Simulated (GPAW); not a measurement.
Wanted: an ASE script for a GPAW 26.7.0 run.

```
Task                : band structure
Functional          : PBE
Potentials or basis : GPAW PAW data sets (gpaw-data 1.2.1)
Cutoff              : 600 eV
Basis               : pw
k mesh              : 9 × 9 × 9
Occupations         : fermi-dirac, width 0.05 eV
Spin                : no spin polarisation
Maxiter             : 150
Band path           : GXMGRX,MR
Band points         : 100
```

The system is AlRh.

```
Rh Al
1.0
     2.97732    0.00000    0.00000
     0.00000    2.97732    0.00000
     0.00000    0.00000    2.97732
Rh Al
1 1
Cartesian
  1.4887 1.4887 1.4887
  0.0000 0.0000 0.0000
```

The cell comes from a database or a generator and needn't be the stable form of this composition.

The input as run:

run.py

```python
from ase import Atoms
from ase.dft.bandgap import bandgap
from ase.io import write
from ase.units import Bohr, GPa
from gpaw import GPAW, PW
from gpaw.elf import elf_from_dft_calculation

atoms = Atoms(['Rh', 'Al'],
              cell=[[2.97732247, 0.0, 0.0],
                    [0.0, 2.97732247, 0.0],
                    [0.0, 0.0, 2.97732247]],
              scaled_positions=[[0.5, 0.5, 0.5],
                                [0.0, 0.0, 0.0]],
              pbc=True)

calc = GPAW(mode=PW(600),
            xc='PBE',
            kpts={'size': (9, 9, 9), 'gamma': True},
            occupations={'name': 'fermi-dirac', 'width': 0.05},
            nbands=19,
            convergence={'density': 1e-05, 'energy': 1e-05},
            maxiter=150,
            txt='gpaw.txt')
atoms.calc = calc
energy = atoms.get_potential_energy()
forces = atoms.get_forces()
stress = atoms.get_stress()
calc.write('gs.gpw')
write('result.traj', atoms)
print(f'Energy: {energy:.6f} eV')
print('Forces (eV/A):')
print(forces.round(4))
print('Stress (GPa):', (stress / GPa).round(3))
print('Fermi level:', round(calc.get_fermi_level(), 4), 'eV')
print(f'Gap: {bandgap(calc)[0]:.4f} eV, direct: {bandgap(calc, direct=True)[0]:.4f} eV')

# fields on the real-space grid
write('density.cube', atoms, data=calc.get_pseudo_density() * Bohr**3)
write('potential.cube', atoms, data=calc.get_electrostatic_potential())
write('elf.cube', atoms, data=elf_from_dft_calculation(calc).data)

path = atoms.cell.bandpath('GXMGRX,MR', npoints=100, eps=1e-4)
bs_calc = calc.fixed_density(kpts=path, symmetry='off', nbands=28,
                             convergence={'bands': 'CBM+6.0', 'eigenstates': 1e-6}, txt='bands.txt')
bs = bs_calc.band_structure()
bs.write('bs.json')
print(f'Gap on the path: {bandgap(bs_calc)[0]:.4f} eV')
```

Potentials or basis: GPAW PAW data sets (gpaw-data 1.2.1), pw.

Run with:

```sh
$ OMP_NUM_THREADS=1 python run.py
```

It gave:

* Pressure: 6.7 GPa
* Band gap along the path: none (metal or under the smearing width)

Run time: 38 s on 1 thread of Arm Neoverse V1, with other jobs on the host, peak memory 0.22 GiB.
